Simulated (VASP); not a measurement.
Input of a VASP 6.6.1 run:

The input INCAR:

```
SYSTEM = Sn4Pd
ALGO     = Normal         ! electronic algorithm
EDIFF    = 1E-6           ! SCF threshold, eV
ENCUT    = 520            ! plane-wave cutoff, eV
GGA      = PE             ! functional
ISIF     = 2              ! what is computed and relaxed
ISMEAR   = 1              ! smearing method
KPAR     = 4            
LASPH    = .TRUE.         ! aspherical terms in the spheres
LCHARG   = .FALSE.        ! write CHGCAR
LMAXMIX  = 4              ! l up to which the mixer works
LREAL    = .FALSE.        ! projectors in reciprocal space
LWAVE    = .FALSE.        ! write WAVECAR
NBANDS   = 77             ! bands
NELM     = 80             ! most SCF steps
PREC     = Accurate       ! precision mode
SIGMA    = 0.1            ! smearing width, eV
```

File KPOINTS:

```
k-points
0
G
  8 8 6
  0 0 0
```

POSCAR

```
Sn4Pd                                   
1.0
    3.2118754363     -5.7369153754      0.0000000000
    3.2118754363      5.7369153754      0.0000000000
    0.0000000000      0.0000000000      6.3855336262
  Sn              Pd            
     8     2
Direct
     0.9575858913565698    0.7050247225715240    0.8301074817934234
     0.0424141086434303    0.2949752774284760    0.8301074817934234
     0.7050247225715240    0.9575858913565698    0.1698925182065766
     0.2949752774284760    0.0424141086434303    0.1698925182065766
     0.5424141086434302    0.7949752774284760    0.6698925182065766
     0.4575858913565697    0.2050247225715240    0.6698925182065766
     0.7949752774284760    0.5424141086434302    0.3301074817934305
     0.2050247225715240    0.4575858913565697    0.3301074817934305
     0.5000000000000000    0.5000000000000000    0.0000000000000000
     0.0000000000000000    0.0000000000000000    0.5000000000000000
```

Contents of KPOINTS_OPT:

```
explicit points
258
Reciprocal
 0.0000000000  0.0000000000  0.0000000000 1
 0.0235138825  0.0235138825  0.0000000000 1
 0.0470277650  0.0470277650  0.0000000000 1
 0.0705416475  0.0705416475  0.0000000000 1
 0.0940555300  0.0940555300  0.0000000000 1
 0.1175694125  0.1175694125  0.0000000000 1
[... 250 lines left out ...]
-0.5000000000  0.5000000000  0.5355872000 1
-0.5000000000  0.5000000000  0.4644128000 1
```

Potentials or basis: VASP PAW PBE potentials, release 64 (Sn_d, Pd).

The run is started by

```sh
$ cat potpaw_PBE.64/Sn_d/POTCAR potpaw_PBE.64/Pd/POTCAR > POTCAR
$ mpirun -np 4 vasp_std > vasp.out
```

Q: Estimate the largest force.

A: 0.120 eV/Å.

Q: What does it give for the band gap along the path?

A: None (metal or under the smearing width).

Q: What does it give for the pressure?

A: 3.9 GPa.

Stress tensor (GPa, compression positive):
```
4.06 0.00 0.00
0.00 3.74 0.00
0.00 0.00 4.00
```

Caveat: spin-orbit coupling is left out, which moves the levels of the heavy elements.

Run time: the PBE band structure behind this (10 atoms in its input) took 14 min of wall time on 4 MPI ranks of AMD EPYC 9R45 (Zen 5). The host was shared with other jobs, which can slow a run.
